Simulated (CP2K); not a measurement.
Runs of CP2K 2026.2 on BW. Symmetry: Cmcm, No. 63, orthorhombic system. Conventional cell: a = 3.162 Å, b = 8.482 Å, c = 3.095 Å, α = 90.00°, β = 90.00°, γ = 90.00°. W (site symmetry m2m) is surrounded by 7 B at 2.32 to 2.50 Å. B (site symmetry m2m) is surrounded by 2 B at 1.86 Å. The cell comes from a database or a generator and needn't be the stable form of this composition.

```csv
task,level,points a segment of the path (NPOINTS),bands added on the path,gap on the mesh (eV),pressure (GPa),largest force (eV/Å)
single point,BLYP,-,-,none,12.4,0.13
single point,PW91,-,-,none,(a),0.05
band structure,LDA,6,6,none,(b),0.10
band structure,PBEsol,6,6,none,-4.4,0.08
single point,OLYP,-,-,none,-7.3,0.08
```

Alike in all rows: potentials or basis POTENTIAL_UZH W GTH-PBE-q14, B GTH-PBE-q3; TZVP-MOLOPT-PBE-GTH basis; no spin polarisation; cell as given; k mesh 9 × 9 × 9; smearing fermi-dirac 0.05 eV.

Problem. Estimate the missing entries.

Solution. (a) 2.3; (b) -6.7.

Caveats: the potentials were made for another functional, which shifts forces and pressure; the basis of atomic orbitals isn't converged, which shifts pressures, moduli and gaps; spin-orbit coupling is left out, which moves the levels of the heavy elements (some runs).

A k mesh can miss the band edges, and the runs leave out spin-orbit coupling on W.

A gap of «none» marks a metal or a gap under the smearing width.

Runs at the PBE level aren't shown here.

Wall times with 4 atoms in the input: LDA band structure, 2.9 min; PBEsol band structure, 3 min; PW91 single point, 3.2 min; OLYP single point, 3.5 min; BLYP single point, 3.8 min. They ran on one thread of Arm Neoverse V1. Launch command of the longest: `OMP_NUM_THREADS=1 cp2k.psmp -i bw_scf.inp -o bw_scf.out`. This isn't a like-for-like benchmark. The hosts were shared, so the times are rough.
